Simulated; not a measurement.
Crystal: MnSb.

```xyz
4
Lattice="4.1500 0.0000 0.0000 -2.0750 3.5940 0.0000 0.0000 0.0000 5.7800" Properties=species:S:1:pos:R:3 pbc="T T T"
Sb    2.0750    1.1980    4.3350
Sb    0.0000    2.3960    1.4450
Mn    0.0000    0.0000    2.8900
Mn    0.0000    0.0000    0.0000
```

| Quantity | Value |
| --- | --- |
| Program | unnamed code |
| Task | relaxation of cell and atoms |
| Functional | PBEsol |
| Dispersion | D4 |
| Potentials or basis | built-in PAW |
| Cutoff | 420 eV (not typed: the program's choice for these potentials) |
| k mesh | 7 × 7 × 5 |
| Occupations | fermi-dirac, width 0.05 eV |
| Spin | collinear spin, ferromagnetic start |
| Starting moments | [0.0, 0.0, 4.0, 4.0] μB |

At the start: volume 21.55 Å³/atom.

Q: Where does the relaxation end?

A: It ends after 6 steps and the volume is 18.18 Å³/atom (-15.7 %); space group P6_3/mmc (No. 194, to 0.05 Å); moment 5.35 μB per cell.

Step by step:
```tsv
step	energy change (eV)	largest force (eV/Å)	volume (Å³)
1	0.0000	0.0000	86.21
2	-0.4123	0.0000	75.25
3	-0.4336	0.0000	72.02
4	-0.4351	0.0000	72.81
5	-0.4351	0.0000	72.72
6	-0.4312	0.0000	72.72
```

Final structure:
```xyz
4
Lattice="3.9531 0.0000 0.0000 -1.9765 3.4234 0.0000 0.0000 0.0000 5.3732" Properties=species:S:1:pos:R:3 pbc="T T T"
Sb    1.9765    1.1411    4.0299
Sb    0.0000    2.2823    1.3433
Mn    0.0000    0.0000    2.6866
Mn    0.0000    0.0000    0.0000
```

Caveat: the volume moved by over 15 %; the plane-wave basis is chosen anew once the cell has moved, so the energies of steps on either side of that aren't comparable; the volume moved by -16 % from the deposited cell, more than functionals usually miss; only a ferromagnetic start was run, and an antiferromagnetic order may lie lower in energy; pairwise dispersion overbinds metals, which lowers pressure and volume; the PAW data sets come from PBE, with cores solved anew for the run's functional, which leaves a small shift of forces and pressure.

The PBEsol+D4 cell relaxation behind this (4 atoms in its input) took 23 s (wall time) on 2 threads of Intel Xeon 6975P-C (Granite Rapids), with a peak memory of 0.54 GiB. The command was `dft run input.yaml --threads 2 --pin off --max-ram 5632MiB --backend cpu --events-out ev --progress --plain --runs-dir out`. The host was shared, and the program was a development build.
